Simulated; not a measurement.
# InGaO3, a database entry at a rescaled volume

```xyz
10
Lattice="3.3072 0.0000 0.0000 -1.6536 2.8641 0.0000 0.0000 0.0000 12.0287" Properties=species:S:1:pos:R:3 pbc="T T T"
O    -0.0002    1.9095    1.0357
O     1.6534    0.9546    7.0500
O    -0.0002    1.9095    4.9787
O     1.6536    0.9549   10.9930
O     0.0000    0.0000    3.0072
O     0.0000    0.0000    9.0215
Ga   -0.0002    1.9095    3.0072
Ga    1.6534    0.9546    9.0215
In    0.0000    0.0000    0.0000
In    0.0000    0.0000    6.0144
```

Level: r2SCAN, no spin polarisation; 500 eV; 12×12×2 Γ-centred mesh; fermi-dirac occupations (width 0.1 eV); the program, fixed geometry.

**Band edges.** Within 0.7 eV of the edges, the states project mainly on O p (95 %) below the gap and on Ga s (30 %), O s (28 %) and In s (23 %) above it.
**Contacts.** O–Ga at 1.91 Å: least valence density 0.68 e/Å³ and ELF 0.28 there. O–In at 2.17 Å: least valence density 0.50 e/Å³ and ELF 0.15 there. Both are smooth PAW fields, read partly inside the augmentation spheres.
**Stress.** The pressure is 2.2 GPa (compression positive), so with the atoms held at these fractions the cell would first expand. The principal stresses 0.8, 2.9, 2.9 GPa differ, so its shape would change too.
**Forces.** The largest is on O1 (and as large on other atoms): 0.45 eV/Å, components (0.00, 0.00, 0.45). It makes 0° with the line to a nearest neighbour, Ga7 at 1.97 Å, pointing towards it.
**Charges.** Bader charges in e: In +1.98, Ga +1.98, O -1.32. 
**Electronic structure.** The gap is 2.32 eV, indirect (the least direct gap found is 2.53 eV).
**Formation energy.** -1.97 eV an atom against the elements' usual phases (free molecules for gases, crystals otherwise, with no correction for O₂ or N₂), so it is bound against them; other compounds may still compete. Relaxing would lower it.

Origin: a database entry at a rescaled volume.

Run time: the run behind this (10 atoms in its input) took 2.4 min of wall time on one thread of Arm Neoverse V1, with a peak memory of 0.75 GiB. Launch command: `dft run input.yaml --threads 1 --pin off --max-ram 2560MiB --backend cpu --events-out ev --progress --plain --runs-dir out`. The host was shared, and the program was a development build.
